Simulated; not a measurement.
Computed with DFT, PBE, PAW with the program's default frozen-core files, scalar-relativistic.

Each compound is held at the geometry listed; prototypes and MP cells needn't be known phases (conventional cell, sites, settings):

SrCu2O3: Cmmm, a = 3.93 Å, b = 11.56 Å, c = 3.49 Å, α = 90.00°, β = 90.00°, γ = 90.00°; Sr 2d (0.000 0.000 0.500), Cu 4i (0.000 0.334 0.000), O 2b (0.500 0.000 0.000), O 4i (0.000 0.170 0.000); COD 4124613, reported; 8×8×8 k mesh, smearing 0.05 eV, no spin
SrTe: Fm-3m, a = 6.71 Å, b = 6.71 Å, c = 6.71 Å, α = 90.00°, β = 90.00°, γ = 90.00°; Sr 4a (0.000 0.000 0.000), Te 4b (0.500 0.000 0.000); MP-relaxed cell mp-1958; 7×7×7 k mesh, smearing 0.01 eV, no spin
SrO: Fm-3m, a = 5.14 Å, b = 5.14 Å, c = 5.14 Å, α = 90.00°, β = 90.00°, γ = 90.00°; Sr 4a (0.000 0.000 0.000), O 4b (0.500 0.000 0.000); COD 1100027, reported, may be off; 8×8×8 k mesh, smearing 0.02 eV, no spin
SrCu4As2: R-3m, a = 4.20 Å, b = 4.20 Å, c = 23.45 Å, α = 90.00°, β = 90.00°, γ = 120.00°; Sr 3a (0.000 0.000 0.000), Cu 6c (0.333 0.667 0.810), Cu 6c (0.667 0.333 0.772), As 6c (0.333 0.667 0.914); COD 1521016, reported; 9×9×9 k mesh, smearing 0.05 eV, no spin

Semilocal functionals give too small gaps and can close them; gaps under 0.4 eV may also close off the mesh.

Spin–orbit coupling is left out, though it moves levels of the heavy atoms by tenths of an eV or more.

**Question.** Order by the Bader charge on Sr, lowest value first.
A. SrTe (Fm-3m)
B. SrO (Fm-3m)
C. SrCu4As2 (R-3m)
D. SrCu2O3 (Cmmm)

**Answer.** C (+1.33 e), A (+1.44 e), B (+1.48 e), D (+1.56 e).

Time and hardware: 4 timed runs behind this (inputs of 2 to 7 atoms) needed 7.9 to 64 s of wall time each, on 1 to 4 threads (processor not recorded). The program was a development build.
